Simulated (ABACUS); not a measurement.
# NbRh (P4/mmm) in ABACUS: convergence with radius

Aim: find how far radius must go before the results for NbRh settle, at PBE. This setting moves, with any that are tied to it; all else stays.

All numbers are computed with ABACUS 3.10.1; they aren't measurements. Logs are shortened: lines on timing, memory, paths and dates and some standing lists are left out, and cuts for length are marked.

**1. The crystal as given**

Symmetry: P4/mmm, No. 123, tetragonal system. The conventional cell has a = 2.842 Å, b = 2.842 Å, c = 3.809 Å, α = 90.00°, β = 90.00°, γ = 90.00°. Rh (site symmetry 4/mmm) is surrounded by 8 Nb at 2.77 Å and 4 Rh at 2.84 Å. Around Nb (site symmetry 4/mmm) lie 8 Rh at 2.77 Å and 4 Nb at 2.84 Å.

**2. With radius 4.5 bohr**

The input, INPUT:

```
INPUT_PARAMETERS
suffix              NbRh
calculation         scf
basis_type          lcao
pseudo_dir          ./
orbital_dir         ./
symmetry            1
dft_functional      pbe
ecutwfc             100
pseudo_rcut         7
nspin               1
nbands              19
ks_solver           genelpa
smearing_method     gauss
smearing_sigma      0.00734986
scf_thr             1e-07
scf_nmax            100
mixing_type         broyden
mixing_beta         0.7
cal_force           1
cal_stress          1
out_mul             1
```

The input, STRU:

```
ATOMIC_SPECIES
Rh 102.9055 Rh.upf
Nb 92.9064 Nb.upf

NUMERICAL_ORBITAL
Rh_confined-atom_4.5au_3s2p2d1f.orb
Nb_confined-atom_4.5au_3s2p2d1f.orb

LATTICE_CONSTANT
1.8897261246

LATTICE_VECTORS
2.8420000000 0.0000000000 0.0000000000
0.0000000000 2.8420000000 0.0000000000
0.0000000000 0.0000000000 3.8090000000

ATOMIC_POSITIONS
Direct

Rh
0.0
1
0.5000000000 0.5000000000 0.5000000000 1 1 1

Nb
0.0
1
0.0000000000 0.0000000000 0.0000000000 1 1 1
```

The input, KPT:

```
K_POINTS
0
Gamma
8 8 6 0 0 0
```

Potentials or basis: PseudoDojo NC SR 0.5 PBE stringent, DZP LCAO (the cutoffs set its grid).

Run with:

```bash
$ OMP_NUM_THREADS=1 mpirun -np 4 abacus > log
```

running log:

```text
ABACUS v3.10.1

               Atomic-orbital Based Ab-initio Computation at UStc

 ------------------------------------------------------------------------------------

 READING GENERAL INFORMATION
                           global_out_dir = OUT.NbRh/
                           global_in_card = INPUT
                               pseudo_dir = ./
                              orbital_dir = ./
                                    DSIZE = 4
                                    GSIZE = 1

 READING UNITCELL INFORMATION
                                    ntype = 2
                  lattice constant (Bohr) = 1.88973
              lattice constant (Angstrom) = 1

 READING ATOM TYPE 1
                               atom label = Rh
                      L=0, number of zeta = 3
                      L=1, number of zeta = 2
                      L=2, number of zeta = 2
                      L=3, number of zeta = 1
             number of atom for this type = 1

 READING ATOM TYPE 2
                               atom label = Nb
                      L=0, number of zeta = 3
                      L=1, number of zeta = 2
                      L=2, number of zeta = 2
                      L=3, number of zeta = 1
             number of atom for this type = 1

                        TOTAL ATOM NUMBER = 2
DIRECT COORDINATES
    atom                   x                   y                   z     mag                  vx                  vy                  vz
taud_Rh1            0.5000000000        0.5000000000        0.5000000000  0.0000        0.0000000000        0.0000000000        0.0000000000
taud_Nb1            0.0000000000        0.0000000000        0.0000000000  0.0000        0.0000000000        0.0000000000        0.0000000000

                          Volume (Bohr^3) = 207.614
                             Volume (A^3) = 30.7651

 Lattice vectors: (Cartesian coordinate: in unit of a_0)
               +2.842                  +0                  +0
                   +0              +2.842                  +0
                   +0                  +0              +3.809
 Reciprocal vectors: (Cartesian coordinate: in unit of 2 pi/a_0)
            +0.351865                  -0                  +0
                   -0           +0.351865                  -0
                   +0                  -0           +0.262536
 The esolver type has been set to : ksdft_lcao

                PAO radial cut off (Bohr) = 7

 Read in pseudopotential file is Rh.upf
                     pseudopotential type = NC
          exchange-correlation functional = PBE
                 nonlocal core correction = 1
                        valence electrons = 17
                                     lmax = 2
                           number of zeta = 4
                     number of projectors = 6
                           L of projector = 0
[... 5 lines left out ...]
                PAO radial cut off (Bohr) = 7

 Read in pseudopotential file is Nb.upf
                     pseudopotential type = NC
          exchange-correlation functional = PBE
                 nonlocal core correction = 1
                        valence electrons = 13
                                     lmax = 2
                           number of zeta = 4
                     number of projectors = 6
                           L of projector = 0
                           L of projector = 0
                           L of projector = 1
                           L of projector = 1
                           L of projector = 2
                           L of projector = 2
     initial pseudo atomic orbital number = 20

 SETUP THE ELECTRONS NUMBER
[... 98 lines left out ...]
       1  0.00000000  0.00000000  0.00000000  0.0026       0
       2  0.12500000  0.00000000  0.00000000  0.0104       1
       3  0.25000000  0.00000000  0.00000000  0.0104       2
       4  0.37500000  0.00000000  0.00000000  0.0104       3
       5  0.50000000  0.00000000  0.00000000  0.0052       4
       6  0.12500000  0.12500000  0.00000000  0.0104       9
[... 22 lines left out ...]
      29  0.50000000  0.37500000  0.16666667  0.0208      92
      30  0.50000000  0.50000000  0.16666667  0.0052     100
[... 30 further k points ...]

                               nkstot now = 60
[... K-POINTS DIRECT COORDINATES: 60 rows ...]

           k-point number in this process = 60
       minimum distributed K point number = 60
[... stars of the k points ...]

[... K-POINTS CARTESIAN COORDINATES: 60 rows ...]

[... K-POINTS DIRECT COORDINATES: 60 rows ...]

 SETUP PLANE WAVES FOR WAVE FUNCTIONS
     energy cutoff for wavefunc (unit:Ry) = 100
              fft grid for wave functions = [ 36, 36, 45 ]
                    number of plane waves = 4621
                         number of sticks = 277

 PARALLEL PW FOR WAVE FUNCTIONS
     PROC   COLUMNS(POT)             PW
        1             69           1155
        2             70           1158
        3             69           1153
        4             69           1155
 --------------- sum -------------------
        4            277           4621

 SET NONLOCAL PSEUDOPOTENTIAL PROJECTORS
 SET NONLOCAL PSEUDOPOTENTIAL PROJECTORS
 max number of nonlocal projetors among all species is 6

 -------------------------------------------
 SELF-CONSISTENT
 -------------------------------------------

 SETUP SEARCHING RADIUS FOR PROGRAM TO SEARCH ADJACENT ATOMS
                  longest orb rcut (Bohr) = 4.5
   longest nonlocal projector rcut (Bohr) = 1.54
                     search radius (Bohr) = 12.1
              searching radius is (Bohr)) = 12.1
         searching radius unit is (Bohr)) = 1.89
                         PeriodicBoundary = 1
                        Radius(unit:lat0) = 6.39
                                   glayer = [ 4, 4, 3 ]
                             glayer_minus = [ 3, 3, 2 ]

Find the coordinate range of the input atom(unit:lat0).
                                  min_tau = [ -8.53, -8.53, -7.62 ]
                                  max_tau = [ 9.95, 9.95, 9.52 ]
                                BoxNumber = [ 7, 7, 5 ]

 SETUP EXTENDED REAL SPACE GRID FOR GRID INTEGRATION
                          real space grid = [ 36, 36, 45 ]
                 big cell numbers in grid = [ 9, 9, 15 ]
             meshcell numbers in big cell = [ 4, 4, 3 ]
                        extended fft grid = [ 8, 8, 10 ]
                dimension of extened grid = [ 26, 26, 36 ]
                            UnitCellTotal = 27
              Atom number in sub-FFT-grid = 2
    Local orbitals number in sub-FFT-grid = 52
                                ParaV.nnr = 18590
                                 init_chg = atomic

 LCAO ALGORITHM --------------- ION=   1  ELEC=   1--------------------------------

 Density error is 0.0599113867131
----------------------------------------------------------
     Energy           Rydberg                 eV
----------------------------------------------------------
 E_KohnSham     -358.9622632890      -4883.9321477062
 E_Harris       -361.2747823607      -4915.3955838160
 E_Fermi        1.6328358266         22.2158711406
----------------------------------------------------------
[... 102 lines left out ...]
 Density error is 1.11160488594e-08
----------------------------------------------------------
     Energy           Rydberg                 eV
----------------------------------------------------------
 E_KohnSham     -358.9888349478      -4884.2936736717
 E_KS(sigma->0) -358.9885634425      -4884.2899796524
 E_Harris       -358.9888346060      -4884.2936690218
 E_band         -9.2450214585        -125.7849699673
 E_one_elec     -73.6528562070       -1002.0985183903
 E_Hartree      57.9266505858        788.1325140224
 E_xc           -64.2020118410       -873.5131841015
 E_Ewald        -279.0600744750      -3796.8070971638
 E_entropy(-TS) -0.0005430106        -0.0073880386
 E_descf        0.0000000000         0.0000000000
 E_exx          0.0000000000         0.0000000000
 E_Fermi        1.5852223638         21.5680567441
----------------------------------------------------------

 charge density convergence is achieved
 final etot is -4884.2936737 eV
 EFERMI = 21.568056744 eV

 STATE ENERGY(eV) AND OCCUPATIONS    NSPIN == 1
 1/60 kpoint (Cartesian) = 0.0000 0.0000 0.0000 (890 pws)
       1       -56.9777     0.00520833
       2       -33.3435     0.00520833
       3       -25.0164     0.00520833
       4       -24.7590     0.00520833
       5       -24.7590     0.00520833
       6       -9.49949     0.00520833
[... 104 lines left out ...]
       6       -9.47759      0.0208333
[... 11 lines left out ...]
      18        24.4994        0.00000
      19        25.3992        0.00000

[... levels at 54 further k points ...]

 correction force for each atom along direction 1 is -6.88703e-14
 correction force for each atom along direction 2 is -5.02493e-14
 correction force for each atom along direction 3 is 5.12059e-14
------------------------------------------------------------------------------------------
 TOTAL-FORCE (eV/Angstrom)
------------------------------------------------------------------------------------------
                       Rh1         0.0000000000         0.0000000000         0.0000000000
                       Nb1         0.0000000000         0.0000000000         0.0000000000
------------------------------------------------------------------------------------------

----------------------------------------------------------------
 TOTAL-STRESS (KBAR)
----------------------------------------------------------------
      -468.3608939562         0.0000000000         0.0000000000
         0.0000000000      -468.3608939562        -0.0000000000
        -0.0000000000         0.0000000000      -473.7973644457
----------------------------------------------------------------
 TOTAL-PRESSURE: -470.173051 KBAR

 --------------------------------------------
 !FINAL_ETOT_IS -4884.2936736716928863 eV
 --------------------------------------------
```

Wall time 2 s (4 MPI ranks of Intel Xeon 6975P-C (Granite Rapids), shared host); peak memory 0.36 GiB.

Results:

```yaml
Free_energy: -4884.2937 eV
Pressure: -47.0 GPa
Band_gap_on_the_k_mesh: none (metal or under the smearing width)
Mulliken_charges: Rh -0.43; Nb +0.43 e
```

**3. With radius 5 bohr**

INPUT is that of step 2.

Changes to STRU since step 2:

```diff
@@ -5,4 +5,4 @@
 NUMERICAL_ORBITAL
-Rh_confined-atom_4.5au_3s2p2d1f.orb
-Nb_confined-atom_4.5au_3s2p2d1f.orb
+Rh_confined-atom_5au_3s2p2d1f.orb
+Nb_confined-atom_5au_3s2p2d1f.orb
```

KPT is that of step 2.

Potentials or basis: PseudoDojo NC SR 0.5 PBE stringent, DZP LCAO (the cutoffs set its grid).

Run with:

```bash
$ OMP_NUM_THREADS=1 mpirun -np 4 abacus > log
```

Run time: 2.1 s. Hardware: 4 MPI ranks of Intel Xeon 6975P-C (Granite Rapids), shared host; peak memory 0.4 GiB.

What came out:

* Free energy: -4886.6366 eV
* Pressure: -6.8 GPa
* Band gap on the k mesh: none (metal or under the smearing width)
* Mulliken charges: Rh -0.41; Nb +0.41 e

**4. With radius 6 bohr**

INPUT is that of step 3.

Changes to STRU since step 3:

```diff
@@ -5,4 +5,4 @@
 NUMERICAL_ORBITAL
-Rh_confined-atom_5au_3s2p2d1f.orb
-Nb_confined-atom_5au_3s2p2d1f.orb
+Rh_confined-atom_6au_3s2p2d1f.orb
+Nb_confined-atom_6au_3s2p2d1f.orb
```

KPT is that of step 3.

Run with:

```bash
$ OMP_NUM_THREADS=1 mpirun -np 4 abacus > log
```

Run time: 2.7 s. Hardware: 4 MPI ranks of Intel Xeon 6975P-C (Granite Rapids), shared host; peak memory 0.4 GiB.

Results:

| Quantity | Value |
| --- | --- |
| Free energy | -4887.1375 eV |
| Pressure | 8.5 GPa |
| Band gap on the k mesh | none (metal or under the smearing width) |
| Mulliken charges | Rh -0.30; Nb +0.30 e |

**5. With radius 7 bohr**

INPUT is that of step 4.

Changes to STRU since step 4:

```diff
@@ -5,4 +5,4 @@
 NUMERICAL_ORBITAL
-Rh_confined-atom_6au_3s2p2d1f.orb
-Nb_confined-atom_6au_3s2p2d1f.orb
+Rh_confined-atom_7au_3s2p2d1f.orb
+Nb_confined-atom_7au_3s2p2d1f.orb
```

KPT is that of step 4.

Run with:

```bash
$ OMP_NUM_THREADS=1 mpirun -np 4 abacus > log
```

Wall time 4.3 s (4 MPI ranks of Intel Xeon 6975P-C (Granite Rapids), shared host); peak memory 0.44 GiB.

Results (log left out):

- Free energy: -4887.1564 eV
- Pressure: 8.3 GPa
- Band gap on the k mesh: none (metal or under the smearing width)
- Mulliken charges: Rh -0.38; Nb +0.38 e

**6. With radius 8 bohr**

INPUT is that of step 5.

Changes to STRU since step 5:

```diff
@@ -5,4 +5,4 @@
 NUMERICAL_ORBITAL
-Rh_confined-atom_7au_3s2p2d1f.orb
-Nb_confined-atom_7au_3s2p2d1f.orb
+Rh_confined-atom_8au_3s2p2d1f.orb
+Nb_confined-atom_8au_3s2p2d1f.orb
```

KPT is that of step 5.

Potentials or basis: PseudoDojo NC SR 0.5 PBE stringent, DZP LCAO (the cutoffs set its grid).

Run with:

```bash
$ OMP_NUM_THREADS=1 mpirun -np 4 abacus > log
```

It took 7.3 s on 4 MPI ranks of Intel Xeon 6975P-C (Granite Rapids), shared host; peak memory 0.52 GiB.

Results (log left out):

| Property | Result |
| --- | --- |
| Free energy | -4887.1661 eV |
| Pressure | 8.1 GPa |
| Band gap on the k mesh | none (metal or under the smearing width) |
| Mulliken charges | Rh -0.39; Nb +0.39 e |

**7. With radius 9 bohr**

INPUT is that of step 6.

Changes to STRU since step 6:

```diff
@@ -5,4 +5,4 @@
 NUMERICAL_ORBITAL
-Rh_confined-atom_8au_3s2p2d1f.orb
-Nb_confined-atom_8au_3s2p2d1f.orb
+Rh_confined-atom_9au_3s2p2d1f.orb
+Nb_confined-atom_9au_3s2p2d1f.orb
```

KPT is that of step 6.

Run with:

```bash
$ OMP_NUM_THREADS=1 mpirun -np 4 abacus > log
```

It took 12 s on 4 MPI ranks of Intel Xeon 6975P-C (Granite Rapids), shared host; peak memory 0.56 GiB.

It converged, with:

```yaml
Free_energy: -4887.1643 eV
Pressure: 8.4 GPa
Band_gap_on_the_k_mesh: none (metal or under the smearing width)
Mulliken_charges: Rh -0.37; Nb +0.37 e
```

**8. With radius 10 bohr**

INPUT is that of step 7.

Changes to STRU since step 7:

```diff
@@ -5,4 +5,4 @@
 NUMERICAL_ORBITAL
-Rh_confined-atom_9au_3s2p2d1f.orb
-Nb_confined-atom_9au_3s2p2d1f.orb
+Rh_confined-atom_10au_3s2p2d1f.orb
+Nb_confined-atom_10au_3s2p2d1f.orb
```

KPT is that of step 7.

Run with:

```bash
$ OMP_NUM_THREADS=1 mpirun -np 4 abacus > log
```

Run time: 21 s. Hardware: 4 MPI ranks of Intel Xeon 6975P-C (Granite Rapids), shared host; peak memory 0.6 GiB.

It converged, with:

* Free energy: -4887.1297 eV
* Pressure: 8.4 GPa
* Band gap on the k mesh: none (metal or under the smearing width)
* Mulliken charges: Rh -0.45; Nb +0.45 e

**9. Result**

| radius | energy less the tightest run, at zero smearing (meV/atom) | pressure (GPa) | SCF cycles | CPU time (s) |
| --- | --- | --- | --- | --- |
| 4.5 bohr | 1417.36 | -47.02 | 11 | 7.4 |
| 5 bohr | 246.03 | -6.82 | 10 | 8 |
| 6 bohr | -3.98 | 8.51 | 9 | 10 |
| 7 bohr | -13.36 | 8.27 | 10 | 17 |
| 8 bohr | -18.18 | 8.08 | 10 | 28 |
| 9 bohr | -17.28 | 8.35 | 10 | 49 |
| 10 bohr | 0.00 | 8.42 | 10 | 84 |

Against the tightest run, the pressure stays within 0.1 GPa from 9 bohr on. Not settled before the last step: the energy (to 1 meV/atom). The tightest run that finished is the yardstick and may itself not be fully converged.

Caveats: the atomic orbitals were generated for these runs and aren't a published set; the basis of atomic orbitals isn't converged, which shifts pressures, moduli and gaps.
